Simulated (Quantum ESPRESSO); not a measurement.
# LiO (P1) in Quantum ESPRESSO: convergence with wavefunction cutoff

Aim: find how far wavefunction cutoff must go before the results for LiO settle, at LDA. This setting moves, with any that are tied to it; all else stays.

Program: Quantum ESPRESSO 7.5. These are calculated values, not measurements. Logs are shortened: lines on timing, memory, paths and dates and some standing lists are left out, and cuts for length are marked.

### Step 1. The cell of the first run

The typed cell holds 2 atoms: a = 2.538 Å, b = 2.538 Å, c = 2.538 Å, α = 90.00°, β = 90.00°, γ = 90.00°.

The cell comes from a database or a generator and needn't be the stable form of this composition.

The cell isn't the ideal one: atoms moved at random, drawn with an rms of 0.15 Å.

### Step 2. With wavefunction cutoff 34 Ry

File pw.in:

```
&CONTROL
  calculation = 'scf'
  prefix = 'pwscf'
  outdir = './tmp'
  pseudo_dir = './pseudo'
  tprnfor = .true.
  tstress = .true.
  disk_io = 'nowf'
/
&SYSTEM
  ibrav = 0
  nat = 2
  ntyp = 2
  ecutwfc = 34
  nbnd = 10
  occupations = 'smearing'
  smearing = 'mv'
  degauss = 0.00999582
/
&ELECTRONS
  conv_thr = 4d-10
  electron_maxstep = 120
  mixing_beta = 0.5
/
ATOMIC_SPECIES
O     15.9990 O.upf
Li     6.9400 Li.upf
CELL_PARAMETERS angstrom
   2.5381210000    0.0000000000    0.0000000000
   0.0000000000    2.5381210000    0.0000000000
   0.0000000000    0.0000000000    2.5381210000
ATOMIC_POSITIONS crystal
O      0.0574150000    0.0130930000    0.0160180000
Li     0.5173550000    0.4350830000    0.5215360000
K_POINTS automatic
10 10 10 0 0 0
```

Potentials or basis: PseudoDojo 0.4.1 SR LDA standard.

Command:

```bash
OMP_NUM_THREADS=1 pw.x -in pw.in > pw.out
```

Run time: 30 s. Hardware: 1 thread of Arm Neoverse N1, shared host; peak memory 0.05 GiB.

Results:

- Free energy: -635.3455 eV
- Pressure: -203.6 GPa
- Largest force: 0.152 eV/Å
- Band gap on the k mesh: none (metal or under the smearing width)

### Step 3. With wavefunction cutoff 42 Ry

Changes to pw.in since step 2:

```diff
@@ -13,3 +13,3 @@
   ntyp = 2
-  ecutwfc = 34
+  ecutwfc = 42
   nbnd = 10
```

Potentials or basis: PseudoDojo 0.4.1 SR LDA standard.

Command:

```bash
OMP_NUM_THREADS=1 pw.x -in pw.in > pw.out
```

Run time: 23 s. Hardware: 1 thread of Arm Neoverse N1, shared host; peak memory 0.06 GiB.

What came out:

```yaml
Free_energy: -640.0114 eV
Pressure: -108.2 GPa
Largest_force: 0.344 eV/Å
Band_gap_on_the_k_mesh: none (metal or under the smearing width)
```

### Step 4. With wavefunction cutoff 50 Ry

Changes to pw.in since step 3:

```diff
@@ -13,3 +13,3 @@
   ntyp = 2
-  ecutwfc = 42
+  ecutwfc = 50
   nbnd = 10
```

Command:

```bash
OMP_NUM_THREADS=1 pw.x -in pw.in > pw.out
```

It took 60 s on 1 thread of Arm Neoverse N1, shared host; peak memory 0.08 GiB.

What came out:

- Free energy: -641.7967 eV
- Pressure: -52.5 GPa
- Largest force: 0.221 eV/Å
- Band gap on the k mesh: none (metal or under the smearing width)

### Step 5. With wavefunction cutoff 59 Ry

Changes to pw.in since step 4:

```diff
@@ -13,3 +13,3 @@
   ntyp = 2
-  ecutwfc = 50
+  ecutwfc = 59
   nbnd = 10
```

Command:

```bash
OMP_NUM_THREADS=1 pw.x -in pw.in > pw.out
```

Run time: 64 s. Hardware: 1 thread of Arm Neoverse N1, shared host; peak memory 0.09 GiB.

Results:

```yaml
Free_energy: -642.4264 eV
Pressure: -23.7 GPa
Largest_force: 0.239 eV/Å
Band_gap_on_the_k_mesh: none (metal or under the smearing width)
```

### Step 6. With wavefunction cutoff 67 Ry

Changes to pw.in since step 5:

```diff
@@ -13,3 +13,3 @@
   ntyp = 2
-  ecutwfc = 59
+  ecutwfc = 67
   nbnd = 10
```

Potentials or basis: PseudoDojo 0.4.1 SR LDA standard.

Command:

```bash
OMP_NUM_THREADS=1 pw.x -in pw.in > pw.out
```

Run time: 69 s. Hardware: 1 thread of Arm Neoverse N1, shared host; peak memory 0.11 GiB.

It converged, with:

- Free energy: -642.5639 eV
- Pressure: -14.7 GPa
- Largest force: 0.238 eV/Å
- Band gap on the k mesh: none (metal or under the smearing width)

### Step 7. With wavefunction cutoff 76 Ry

Changes to pw.in since step 6:

```diff
@@ -13,3 +13,3 @@
   ntyp = 2
-  ecutwfc = 67
+  ecutwfc = 76
   nbnd = 10
```

Command:

```bash
OMP_NUM_THREADS=1 pw.x -in pw.in > pw.out
```

It took 1.9 min on 1 thread of Arm Neoverse N1, shared host; peak memory 0.13 GiB.

The run converged. Its results:

```
Free energy            : -642.5942 eV
Pressure               : -11.9 GPa
Largest force          : 0.237 eV/Å
Band gap on the k mesh : none (metal or under the smearing width)
```

### Step 8. With wavefunction cutoff 84 Ry

Changes to pw.in since step 7:

```diff
@@ -13,3 +13,3 @@
   ntyp = 2
-  ecutwfc = 76
+  ecutwfc = 84
   nbnd = 10
```

Command:

```bash
OMP_NUM_THREADS=1 pw.x -in pw.in > pw.out
```

Wall time 2 min (1 thread of Arm Neoverse N1, shared host); peak memory 0.14 GiB.

It converged, with:

```yaml
Free_energy: -642.5975 eV
Pressure: -11.4 GPa
Largest_force: 0.237 eV/Å
Band_gap_on_the_k_mesh: none (metal or under the smearing width)
```

### Step 9. With wavefunction cutoff 101 Ry

Changes to pw.in since step 8:

```diff
@@ -13,3 +13,3 @@
   ntyp = 2
-  ecutwfc = 84
+  ecutwfc = 101
   nbnd = 10
```

Potentials or basis: PseudoDojo 0.4.1 SR LDA standard.

Command:

```bash
OMP_NUM_THREADS=1 pw.x -in pw.in > pw.out
```

Wall time 1.8 min (1 thread of Arm Neoverse N1, shared host); peak memory 0.18 GiB.

It converged, with:

```yaml
Free_energy: -642.5978 eV
Pressure: -11.4 GPa
Largest_force: 0.237 eV/Å
Band_gap_on_the_k_mesh: none (metal or under the smearing width)
```

### Step 10. With wavefunction cutoff 126 Ry

Changes to pw.in since step 9:

```diff
@@ -13,3 +13,3 @@
   ntyp = 2
-  ecutwfc = 101
+  ecutwfc = 126
   nbnd = 10
```

Potentials or basis: PseudoDojo 0.4.1 SR LDA standard.

Command:

```bash
OMP_NUM_THREADS=1 pw.x -in pw.in > pw.out
```

pw.out:

```text
This program is part of the open-source Quantum ESPRESSO suite
     for quantum simulation of materials; please cite
         "P. Giannozzi et al., J. Phys.:Condens. Matter 21 395502 (2009);
         "P. Giannozzi et al., J. Phys.:Condens. Matter 29 465901 (2017);
         "P. Giannozzi et al., J. Chem. Phys. 152 154105 (2020);
     in publications or presentations arising from this work. More details at

     G-vector sticks info
     --------------------
     sticks:   dense  smooth     PW     G-vecs:    dense   smooth      PW
     Sum         933     933    285                21079    21079    3575

     Using Slab Decomposition

     bravais-lattice index     =            0
     lattice parameter (alat)  =       4.7964  a.u.
     unit-cell volume          =     110.3401 (a.u.)^3
     number of atoms/cell      =            2
     number of atomic types    =            2
     number of electrons       =         9.00
     number of Kohn-Sham states=           10
     kinetic-energy cutoff     =     126.0000  Ry
     charge density cutoff     =     504.0000  Ry
     scf convergence threshold =      4.0E-10
     mixing beta               =       0.5000
     number of iterations used =            8  plain     mixing
     Exchange-correlation= SLA  PW   NOGX NOGC
                           (   1   4   0   0   0   0   0)

     celldm(1)=   4.796354  celldm(2)=   0.000000  celldm(3)=   0.000000
     celldm(4)=   0.000000  celldm(5)=   0.000000  celldm(6)=   0.000000

     crystal axes: (cart. coord. in units of alat)
               a(1) = (   1.000000   0.000000   0.000000 )
               a(2) = (   0.000000   1.000000   0.000000 )
               a(3) = (   0.000000   0.000000   1.000000 )

     reciprocal axes: (cart. coord. in units 2 pi/alat)
               b(1) = (  1.000000  0.000000  0.000000 )
               b(2) = (  0.000000  1.000000  0.000000 )
               b(3) = (  0.000000  0.000000  1.000000 )

     PseudoPot. # 1 for O  read from file:
     O.upf
     Pseudo is Norm-conserving + core correction, Zval =  6.0
     Generated using ONCVPSP code by D. R. Hamann
     Using radial grid of  926 points,  5 beta functions with:
                l(1) =   0
                l(2) =   0
                l(3) =   1
                l(4) =   1
                l(5) =   2

     PseudoPot. # 2 for Li read from file:
     Li.upf
     Pseudo is Norm-conserving, Zval =  3.0
     Generated using ONCVPSP code by D. R. Hamann
     Using radial grid of 1944 points,  4 beta functions with:
                l(1) =   0
                l(2) =   0
                l(3) =   1
                l(4) =   1

     atomic species   valence    mass     pseudopotential
     O                 6.00    15.99900     O ( 1.00)
     Li                3.00     6.94000     Li( 1.00)

     No symmetry found

   Cartesian axes

     site n.     atom                  positions (alat units)
         1        O      tau(   1) = (   0.0574150   0.0130930   0.0160180  )
         2        Li     tau(   2) = (   0.5173550   0.4350830   0.5215360  )

     number of k points=   504  Marzari-Vanderbilt smearing, width (Ry)=  0.0100

     Number of k-points >= 100: set verbosity='high' to print them.

     Dense  grid:    21079 G-vectors     FFT dimensions: (  36,  36,  36)

     Initial potential from superposition of free atoms

     starting charge       8.9953, renormalised to       9.0000
     Starting wfcs are    6 randomized atomic wfcs +    4 random wfcs

     Self-consistent Calculation

     iteration #  1     ecut=   126.00 Ry     beta= 0.50
     Davidson diagonalization with overlap
     ethr =  1.00E-02,  avg # of iterations =  5.0

     Threshold (ethr) on eigenvalues was too large:
     Diagonalizing with lowered threshold

     Davidson diagonalization with overlap
     ethr =  4.33E-04,  avg # of iterations =  1.1

     total energy              =     -47.22152621 Ry
     estimated scf accuracy    <       0.03851935 Ry

     iteration #  2     ecut=   126.00 Ry     beta= 0.50
     Davidson diagonalization with overlap
     ethr =  4.28E-04,  avg # of iterations =  1.6
[... 36 lines left out ...]
     total energy              =     -47.23007265 Ry
     estimated scf accuracy    <          6.7E-10 Ry

     iteration #  8     ecut=   126.00 Ry     beta= 0.50
     Davidson diagonalization with overlap
     ethr =  7.49E-12,  avg # of iterations =  2.0

     End of self-consistent calculation

     Number of k-points >= 100: set verbosity='high' to print the bands.

     the Fermi energy is     3.0669 ev

!    total energy              =     -47.23007265 Ry
     estimated scf accuracy    <          1.3E-10 Ry
     smearing contrib. (-TS)   =      -0.00002983 Ry
     internal energy E=F+TS    =     -47.23004282 Ry

     The total energy is F=E-TS. E is the sum of the following terms:
     one-electron contribution =     -12.90260851 Ry
     hartree contribution      =       9.47957984 Ry
     xc contribution           =     -11.28894611 Ry
     ewald contribution        =     -32.51806805 Ry

     convergence has been achieved in   8 iterations

     Forces acting on atoms (cartesian axes, Ry/au):

     atom    1 type  1   force =    -0.00518884   -0.00757371    0.00079378
     atom    2 type  2   force =     0.00518884    0.00757371   -0.00079378

     Total force =     0.013032     Total SCF correction =     0.000007

     Computing stress (Cartesian axis) and pressure

          total   stress  (Ry/bohr**3)                   (kbar)     P=     -113.65
  -0.00075785   0.00008687  -0.00000769         -111.48       12.78       -1.13
   0.00008687  -0.00084000  -0.00001276           12.78     -123.57       -1.88
  -0.00000769  -0.00001276  -0.00071982           -1.13       -1.88     -105.89

=------------------------------------------------------------------------------=
   JOB DONE.
=------------------------------------------------------------------------------=
```

Wall time 3.8 min (1 thread of Arm Neoverse N1, shared host); peak memory 0.24 GiB.

Results:

```
Free energy            : -642.5979 eV
Pressure               : -11.4 GPa
Largest force          : 0.237 eV/Å
Band gap on the k mesh : none (metal or under the smearing width)
```

### Step 11. Summary

| wavefunction cutoff | energy less the tightest run, at zero smearing (meV/atom) | pressure (GPa) | largest force (eV/Å) | SCF cycles | CPU time (s) | peak memory (GiB) |
| --- | --- | --- | --- | --- | --- | --- |
| 34 Ry | 3626.19 | -203.62 | 0.152 | 7 | 30 | 0.05 |
| 42 Ry | 1293.25 | -108.21 | 0.344 | 7 | 23 | 0.06 |
| 50 Ry | 400.60 | -52.48 | 0.221 | 8 | 60 | 0.08 |
| 59 Ry | 85.74 | -23.67 | 0.239 | 8 | 64 | 0.09 |
| 67 Ry | 17.01 | -14.67 | 0.238 | 8 | 69 | 0.11 |
| 76 Ry | 1.83 | -11.86 | 0.237 | 8 | 110 | 0.13 |
| 84 Ry | 0.20 | -11.41 | 0.237 | 8 | 120 | 0.14 |
| 101 Ry | 0.05 | -11.36 | 0.237 | 8 | 110 | 0.18 |
| 126 Ry | 0.00 | -11.36 | 0.237 | 8 | 230 | 0.24 |

Against the tightest run, the energy stays within 1 meV/atom from 84 Ry on; the pressure stays within 0.1 GPa from 84 Ry on; the largest force stays within 0.005 eV/Å from 59 Ry on. The tightest run that finished is the yardstick and may itself not be fully converged.

Caveats: an odd number of electrons without spin polarisation forces a metal; a magnetic or distorted state may lie lower.
